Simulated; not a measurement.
The system is CaCl2.

```xyz
6
Lattice="6.4052 0.0000 0.0000 0.0000 6.4052 0.0000 0.0000 0.0000 4.1843" Properties=species:S:1:pos:R:3 pbc="T T T"
Ca    0.0000    0.0000    0.0000
Ca    3.2026    3.2026    2.0922
Cl    1.2605    5.1447    2.0922
Cl    1.9421    1.9421    0.0000
Cl    5.1447    1.2605    2.0922
Cl    4.4631    4.4631    0.0000
```

The cell comes from a database or a generator and needn't be the stable form of this composition.

Base run:

| Quantity | Value |
| --- | --- |
| Program | unnamed code |
| Functional | r2SCAN |
| Potentials or basis | all-electron LAPW, scalar-relativistic |
| Cutoff | 172 eV (chosen from the basis error) |
| Basis error allowed | 0.002 eV/atom |
| k mesh | 4 × 4 × 7 |
| Occupations | fermi-dirac, width 0.05 eV |
| Spin | no spin polarisation |

Its results: band gap on the k mesh 5.92 eV, direct; pressure -0.2 GPa; largest force 0.003 eV/Å.

Problem. The run is repeated on the same cell with these changes: functional from r2SCAN to LDA. What comes out?

Solution. Band gap on the k mesh 5.05 eV, direct; pressure -2.8 GPa; largest force 0.081 eV/Å.

r2SCAN gives the wider gap, since meta-GGAs in the generalised Kohn-Sham scheme recover part of the derivative discontinuity.

Wall time of the runs with 6 atoms in the input: LDA band structure, 23 s; r2SCAN band structure, 24 s. They ran on 4 threads of Intel Xeon at 2.5 GHz (Skylake/Cascade Lake). Each time covers all that its run computed. The hosts were shared, and the program was a development build.
